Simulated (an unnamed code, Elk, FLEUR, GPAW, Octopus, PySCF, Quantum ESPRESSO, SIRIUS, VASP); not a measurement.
**One calculation of PbS, 9 ways**

```
Pb S
1.0
     0.00000    2.96575    2.96575
     2.96575    0.00000    2.96575
     2.96575    2.96575    0.00000
Pb S
1 1
Direct
  0.00000 0.00000 0.00000
  0.50000 0.50000 0.50000
```

Alike in all runs: functional PBEsol; k mesh 8 × 8 × 8; occupations fermi-dirac, width 0.05 eV; no spin polarisation; no spin-orbit coupling. Pressure is positive in compression and, in plane waves, holds the error of the finite cutoff.

```tsv
program and potentials	plane-wave cutoff (eV)	notes	band gap (eV)	pressure (GPa)
Quantum ESPRESSO, GBRV 1.5 PBEsol	612	10 valence electrons an atom on average	0.26	-1.05
Octopus, pseudodojo_pbesol (PseudoDojo 0.4, PBEsol)	-	10 valence electrons an atom on average	0.26	-
Elk, all-electron APW+lo, large basis	-	-	0.25	-
SIRIUS, PseudoDojo 0.4.1 PBEsol standard (scalar relativistic)	765	10 valence electrons an atom on average	0.26	-0.82
FLEUR, all-electron, FLAPW	-	-	0.25	-
PySCF, DZVP-MOLOPT-SR/GTH-PBE (potentials made for PBE)	-	atomic basis; potentials made for PBE; 5 valence electrons an atom on average	0.23	-
VASP, PBE PAW files Pb_d, S, 520 eV	520	potentials made for PBE; 10 valence electrons an atom on average	0.25	-0.90
unnamed code, all-electron LAPW, scalar-relativistic	-	-	0.25	-0.85
GPAW, PAW data sets generated for this functional	600	10 valence electrons an atom on average	0.20	-1.11
```

The band gap spans 0.20 (GPAW, PAW data sets generated for this functional) to 0.26 eV (SIRIUS, PseudoDojo 0.4.1 PBEsol standard (scalar relativistic)), with all-electron results at 0.25. The pressure spans -1.11 (GPAW, PAW data sets generated for this functional) to -0.82 GPa (SIRIUS, PseudoDojo 0.4.1 PBEsol standard (scalar relativistic)), with all-electron results at -0.85. Spin-orbit coupling, left out here, moves the band edges of heavy atoms. Rows in atomic bases carry the error of their basis and grid, which can be large.

Differences between rows come from potentials, basis sets and numerical settings, since the functional is the same but for its coding. Runs on potential files found faulty are left out.

Run times:

- Octopus: started by `OMP_NUM_THREADS=1 octopus > out.log`.
- Elk: started by `OMP_NUM_THREADS=4 elk`.
- FLEUR: started by `inpgen -f crystal.txt -profile fastHighL; fleur_MPI`.
- PySCF: started by `OMP_NUM_THREADS=2 python -u run.py > log`.
- VASP: started by `mpirun -np 1 vasp_std > vasp.out`.
- unnamed code: 12 s of wall time on 1 thread of an Arm Neoverse N1, started by `dft run input.yaml --threads 1 --pin off --max-ram 3072MiB --backend cpu --events-out ev --progress --plain --runs-dir out`.
- GPAW: started by `gpaw-setup -f PBEsol Pb S; OMP_NUM_THREADS=1 python run.py`.

Each time is that of a single run on a host shared with other jobs, which can slow it. A run may also have computed things that aren't shown. The unnamed code was a development build. Quantum ESPRESSO was version 7.5.
